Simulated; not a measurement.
**Light or heavy electrons for an n-channel?**

Plane-wave DFT, PBE, scalar-relativistic PAW potentials, cutoff 420 eV, no spin-orbit coupling; no spin polarisation. Relaxed crystals whose conduction band edge is a single valley at Γ; masses by central differences along the Cartesian axes of the standard setting.

| crystal | gap (eV) | gap kind | m_x | m_y | m_z (mₑ) |
| --- | --- | --- | --- | --- | --- |
| AlN (P6_3mc) | 4.03 | direct | 0.296 | 0.296 | 0.282 |
| ZnO (P6_3mc) | 0.74 | direct | 0.137 | 0.137 | 0.138 |
| ZnSe (P6_3mc) | 1.19 | direct | 0.0974 | 0.0974 | 0.0881 |
| MgO (Fm-3m) | 4.46 | direct | 0.337 | 0.337 | 0.337 |
| ZnS (P6_3mc) | 2.08 | direct | 0.179 | 0.179 | 0.157 |

Take a film 3 nm thick, normal along z, current along x, at 300 K. Work out the injection velocity, the density-of-states capacitance and the confinement shift.

For a non-degenerate gas v_T = √(2k_BT/πm_x) = 5.38×10⁶ cm/s ÷ √(m_x/mₑ); one valley with both spins has C_Q = e²√(m_x m_y)/πħ² = 66.9 μF/cm² × √(m_x m_y)/mₑ; hard walls lift the first subband by ħ²π²/(2m_z t²) = 376 meV nm² ÷ (t² m_z/mₑ).
```tsv
crystal	v_T (10⁷ cm/s)	C_Q (μF/cm²)	shift (meV)
AlN (P6_3mc)	0.99	19.8	148
ZnO (P6_3mc)	1.45	9.2	303
ZnSe (P6_3mc)	1.72	6.5	474
MgO (Fm-3m)	0.93	22.5	124
ZnS (P6_3mc)	1.27	12.0	266
```

With a gate oxide of 1 nm equivalent thickness (3.45 μF/cm²), which gives the most current per gate overdrive in the ballistic limit?

The gate capacitance is the series value C_G = 1/(1/C_ox + 1/C_Q), and the current goes as C_G v_T: ZnSe (P6_3mc) 1.00, ZnO (P6_3mc) 0.94, ZnS (P6_3mc) 0.88, AlN (P6_3mc) 0.75, MgO (Fm-3m) 0.71 (relative). For an isotropic mass C_G v_T peaks where C_Q = C_ox, at about 0.05 mₑ. This measure doesn't part those within 10 % of the top value: ZnSe (P6_3mc), ZnO (P6_3mc). C_Q is the degenerate value and v_T the non-degenerate one; at high drain bias only forward-going states fill, which halves C_Q, while degeneracy raises the velocity, so values within about 10 % of each other aren't ranked. Scattering and the charge centroid are left out, and so are side valleys, which confinement lifts less and can make the lowest. Members with gaps over 3 eV here are hard to dope and contact. Where the shift is over a third of the gap (ZnO (P6_3mc), ZnSe (P6_3mc)) the band isn't parabolic that far up, so the true shift is smaller and the mass larger. Semilocal functionals give gaps too small and so, as a rule, masses too light.

Cost: about 6.2 core-minutes for the runs cited, on Arm Neoverse V2, Arm Neoverse V1, Intel Xeon Platinum 8259CL (Skylake/Cascade Lake) and other processors (shared hosts).